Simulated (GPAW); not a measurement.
## TePd: band structure with revPBE

The system is TePd.

```
CELL_PARAMETERS angstrom
4.15210 0.00000 0.00000
-2.07605 3.59582 0.00000
0.00000 0.00000 5.67190
ATOMIC_POSITIONS crystal
Te 0.66667 0.33333 0.75000
Te 0.33333 0.66667 0.25000
Pd 0.00000 0.00000 0.50000
Pd 0.00000 0.00000 0.00000
```

| Item | Value |
| --- | --- |
| Program | GPAW 26.7.0 |
| Task | band structure |
| Functional | revPBE |
| Potentials or basis | the program's PAW data sets (release 1.2.1) made for this functional |
| Cutoff | 600 eV |
| Basis | pw |
| k mesh | 5 × 5 × 4 |
| Occupations | fermi-dirac, width 0.05 eV |
| Spin | spin-orbit coupling, no magnetisation |
| Maxiter | 150 |
| Band path | GMKGALHA,LM,KH |
| Band points | 80 |
| spin axis theta (degrees) | 90 |
| spin axis phi (degrees) | 45 |

The pressure is 5.7 GPa and the band gap along the path is none (metal or under the smearing width).

Stress tensor (GPa, compression positive):
```
5.72 0.00 0.00
0.00 5.72 0.00
0.00 0.00 5.59
```

Levels at the corners of the path, in eV from the Fermi level:
| point | band 42 | band 43 | band 44 | band 45 | band 46 | band 47 |
| --- | --- | --- | --- | --- | --- | --- |
| Γ | -0.32 | 0.57 | 0.57 | 1.59 | 1.59 | 1.88 |
| M | -2.16 | -1.54 | -1.54 | 0.80 | 0.80 | 2.17 |
| K | -1.25 | -1.11 | -1.11 | -0.51 | -0.51 | -0.45 |
| Γ | -0.32 | 0.57 | 0.57 | 1.59 | 1.59 | 1.88 |
| A | 0.59 | 0.59 | 0.59 | 1.04 | 1.04 | 1.04 |
| L | -0.49 | -0.49 | -0.49 | 0.44 | 0.44 | 0.44 |
| H | -2.07 | -1.91 | -1.91 | 1.91 | 1.91 | 2.13 |
| A | 0.59 | 0.59 | 0.59 | 1.04 | 1.04 | 1.04 |
| L | -0.49 | -0.49 | -0.49 | 0.44 | 0.44 | 0.44 |
| M | -2.16 | -1.54 | -1.54 | 0.80 | 0.80 | 2.17 |
| K | -1.25 | -1.11 | -1.11 | -0.51 | -0.51 | -0.45 |
| H | -2.07 | -1.91 | -1.91 | 1.91 | 1.91 | 2.13 |

Wall time 2.9 min on 1 thread of Intel(R) Xeon(R) Platinum 8488C (Sapphire Rapids), with other jobs on the host, peak memory 0.55 GiB.

Caveat: spin-orbit coupling was added after a scalar SCF, so levels and gaps hold it while energy, forces, pressure and moments don't; this program's spin-orbit splittings come out too wide for heavy elements.
